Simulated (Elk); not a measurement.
## Mn: near-edge spectrum at the Mn L2,3 edge

```
Mn
1.0
     2.48365    0.00000    0.00000
    -1.24182    2.15090    0.00000
     0.00000    0.00000    4.02620
Mn
2
Direct
  0.66667 0.33333 0.75000
  0.33333 0.66667 0.25000
```

Atom numbers follow the list: Mn1, Mn2.

The conventional cell has a = 2.484 Å, b = 2.484 Å, c = 4.026 Å, α = 90.00°, β = 90.00°, γ = 120.00°. Mn (atom 1) is surrounded by 12 Mn at 2.47 to 2.48 Å.

Structure from Materials Project entry mp-2647025 (possibly hypothetical), not relaxed further.

Spin polarisation is left out, and whether a magnetic state lies lower isn't shown here.

Theory: DFT, PBE, all-electron APW+lo, Dirac cores, scalar-relativistic bands with second-variational spin-orbit coupling (Elk 11.2.3 with local patches).

Settings: a Γ-centred 13×13×7 k mesh, Fermi–Dirac smearing of 0.272 eV, R·Kmax = 8 on the mean sphere radius, lmax = 10, no spin polarisation; no run of a second program bears this one out, and levels, gaps and moments can depend on Elk's basis and start; second-variational spin–orbit splittings of p shells run somewhat low.

The Mn 2p shell is put among the bands by a local orbital, and Im ε is summed over dipole transitions between independent particles: no core hole and no many-body shifts, Lorentzian width 0.27 eV, then smoothed by a Gaussian of σ = 0.45 eV. The mean is that of the xx, yy and zz components. Energies count from the threshold (the core level to the lowest empty state), 620 eV on the Kohn–Sham scale; measured edges lie higher. Transitions from the deeper spin–orbit partner start 10.3 eV higher, and overlap the range shown. Heights depend on the basis, and the smearing of the occupations adds weight just under the threshold. Peak positions grow less certain, by 1 to 2 eV, past some 12 eV over an onset, and fine ripples come from the finite k mesh.

**Question.** Where do the distinct peaks (prominence of 5 units or more within the range shown) of the orientation-averaged spectrum lie (height, with the largest as 100)?

**Answer.** 1.6 eV (100), 11.8 eV (58).

**Question.** Tabulate the spectrum, scaled to 100 at the maximum of the mean.

**Answer.** 
```tsv
E − threshold (eV)	mean
-1.4	7
-0.4	25
0.5	61
1.4	100
2.4	57
3.3	22
4.3	15
5.2	11
6.1	10
7.1	7
8.0	6
9.0	9
9.9	23
10.8	42
11.8	58
12.7	36
13.7	19
14.6	15
15.5	15
16.5	15
17.4	13
```

Timing: the Elk run behind this (2 atoms in its input) needed 10 min (wall time) on one thread of Arm Neoverse N1. Launch command: `OMP_NUM_THREADS=1 elk`. The host was shared with other jobs, which can slow a run.
